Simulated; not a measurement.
EuZn2P2:

```
Eu Zn P
1.0
     4.06419    0.00000    0.00000
    -2.03209    3.51969    0.00000
     0.00000    0.00000    6.91073
Eu Zn P
1 2 2
Direct
  0.00000 0.00000 0.00000
  0.33333 0.66667 0.63406
  0.66667 0.33333 0.36594
  0.33333 0.66667 0.27023
  0.66667 0.33333 0.72977
```

The cell is a database's computed one.

Base run:

| Item | Value |
| --- | --- |
| Program | unnamed code |
| Functional | PBEsol |
| Potentials or basis | built-in PAW |
| Cutoff | 420 eV (not typed: the program's choice for these potentials) |
| k mesh | 8 × 8 × 4 |
| Occupations | fermi-dirac, width 0.05 eV |
| Spin | collinear spin, ferromagnetic start |
| Starting moments | [7.0, 0.0, 0.0, 0.0, 0.0] μB |
| Hubbard terms | Eu f U = 5 eV |

Its results: band gap on the k mesh 0.07 eV, indirect (least direct gap 0.46 eV); pressure -1.8 GPa; net moment 7.00 μB per cell; site moments Eu +6.84; Zn -0.00; P -0.03 μB; largest force 0.034 eV/Å.

Q: The run is repeated on the same cell with these changes: hubbard terms from Eu f U = 5 eV to Eu f U = 1 eV. What comes out?

A: Band gap on the k mesh none (metal or under the smearing width); pressure -2.8 GPa; net moment 7.00 μB per cell; site moments Eu +6.76; Zn +0.00; P -0.02 μB; largest force 0.117 eV/Å.

Caveats: the magnetic or orbital state may not be the lowest; spin-orbit coupling is left out, which moves the levels of the heavy elements; a cell with one magnetic atom can't hold antiferromagnetic order, which such compounds often take; the PAW data sets come from PBE, with cores solved anew for the run's functional, which leaves a small shift of forces and pressure.

Timing: of two timed runs behind this (PBEsol+U band structure; inputs of 5 atoms), the shorter took 30 s of wall time and the longer 37 s, on 2 threads of Arm Neoverse V2. Launch command: `dft run input.yaml --threads 2 --pin off --max-ram 5632MiB --backend cpu --events-out ev --progress --plain --runs-dir out`. The hosts were shared with other jobs. The program was a development build.
